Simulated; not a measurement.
## Response of K₂S to small distortions

```
CELL_PARAMETERS angstrom
0.00000 3.69550 3.69550
3.69550 0.00000 3.69550
3.69550 3.69550 0.00000
ATOMIC_POSITIONS crystal
K 0.25000 0.25000 0.25000
K 0.75000 0.75000 0.75000
S 0.00000 0.00000 0.00000
```

Atoms are numbered in the order listed.

The conventional cell has a = 7.391 Å, b = 7.391 Å, c = 7.391 Å, α = 90.00°, β = 90.00°, γ = 90.00°. Around K (atom 1) lie 4 S at 3.20 Å. S (atom 3) is surrounded by 8 K at 3.20 Å.

The cell is COD entry 1011375, as deposited and not checked against the literature; nothing was relaxed.

Theory: DFT, PBEsol, all-electron PAW with datasets made for the crystal, scalar-relativistic.

Numerical set-up: a Γ-centred 7×7×7 k mesh, Fermi–Dirac smearing of 0.01 eV, cutoff 220 eV (chosen by the program for this cell), no spin polarisation.

The unchanged cell is at -0.42 GPa.

Semilocal functionals give too small gaps.

x, y and z are the Cartesian axes of the cell as listed; fractional coordinates follow a strain, and an engineering shear is twice the off-diagonal strain component.

Vzz stands for the principal value of largest size of the field-gradient tensor, whatever its axis.

(1) With this change (equal xy, yz and zx engineering shear strains of -2 %), what becomes of the energy and stress and forces and field gradients and gap?

(2) With this change (equal xy, yz and zx engineering shear strains of -1 %), what becomes of the energy and stress and forces and field gradients and gap?

(3) With this change (equal xy, yz and zx engineering shear strains of +1 %), what becomes of the energy and stress and forces and field gradients and gap?

With equal xy, yz and zx engineering shear strains of +2 %: energy change +1 meV/atom; stress change (xx, yy, zz, yz, xz, xy) 0.03, 0.03, 0.03, -0.20, -0.20, -0.20 GPa, compression positive; change of the force on K1 (-0.020, -0.020, -0.020) eV/Å; Vzz in 10²¹ V/m²: K1 0 → 0.26 (η = 0.00), S3 0 → 0.55 (η = 0.00); gap on the k mesh 2.30 → 2.28 eV.

## Answers

(1) Energy change +1 meV/atom; stress change (xx, yy, zz, yz, xz, xy) 0.03, 0.03, 0.03, 0.23, 0.23, 0.23 GPa, compression positive; change of the force on K1 (0.028, 0.028, 0.028) eV/Å; Vzz in 10²¹ V/m²: K1 0 → -0.28 (η = 0.00), S3 0 → -0.60 (η = 0.00); gap on the k mesh 2.30 → 2.28 eV.

(2) Energy change under 1 meV/atom; stress change (xx, yy, zz, yz, xz, xy) 0.01, 0.01, 0.01, 0.11, 0.11, 0.11 GPa, compression positive; change of the force on K2 (-0.013, -0.013, -0.013) eV/Å; Vzz in 10²¹ V/m²: K1 0 → -0.14 (η = 0.00), S3 0 → -0.29 (η = 0.00); gap on the k mesh 2.30 → 2.29 eV.

(3) Energy change under 1 meV/atom; stress change (xx, yy, zz, yz, xz, xy) 0.01, 0.01, 0.01, -0.10, -0.10, -0.10 GPa, compression positive; change of the force on K1 (-0.011, -0.011, -0.011) eV/Å; Vzz in 10²¹ V/m²: K1 0 → 0.13 (η = 0.00), S3 0 → 0.28 (η = 0.00); gap on the k mesh 2.30 → 2.29 eV.

Timing: 5 timed runs behind this (inputs of 3 atoms) needed 12 to 23 s of wall time each (median 22 s), on one thread of Arm Neoverse V1 or Intel Xeon at 2.5 GHz (Skylake/Cascade Lake). Launch command: `dft run input.yaml --threads 1 --pin off --max-ram 4096MiB --backend cpu --events-out ev --progress --plain --runs-dir out`. The hosts were shared, so the times are rough. The program was a development build.
